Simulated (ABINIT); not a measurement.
The system is Ag2S.

```
CELL_PARAMETERS angstrom
0.00000 3.12399 3.12399
3.12399 0.00000 3.12399
3.12399 3.12399 0.00000
ATOMIC_POSITIONS crystal
Ag 0.25000 0.25000 0.25000
Ag 0.75000 0.75000 0.75000
S 0.00000 0.00000 0.00000
```

The cell is a database's computed one.

Base run:

| Item | Value |
| --- | --- |
| Program | ABINIT 10.8.3 (patched build) |
| Functional | revPBE |
| Potentials or basis | JTH PAW PBE v2.0 |
| Cutoff | 544 eV |
| k mesh | 7 × 7 × 7 |
| Occupations | fermi-dirac, width 0.05 eV |
| Spin | no spin polarisation |

Its results: band gap on the k mesh none (metal or under the smearing width); pressure 1.8 GPa.

**Question.** After a change of settings the same cell gave: band gap on the k mesh none (metal or under the smearing width); pressure 5.0 GPa. Which change was it?
A. functional from revPBE to PBEsol; k mesh from 7 × 7 × 7 to 3 × 3 × 3
B. functional from revPBE to PBE; k mesh from 7 × 7 × 7 to 6 × 6 × 6
C. functional from revPBE to BLYP
D. functional from revPBE to AM05

**Answer.** C.

Caveats: the PAW data sets were made with another functional, which shifts forces and pressure a little.

Time and hardware: 10 timed runs behind this (inputs of 3 atoms) took 12 s to 2.1 min of wall time each (median 96 s), on one thread of Arm Neoverse V1 or Arm Neoverse V2. Among them: PBE single point, 19 s; revPBE band structure, 96 s; AM05 band structure, 97 s; BLYP band structure, 2.1 min. Each time covers all that its run computed. The hosts were shared with other jobs.
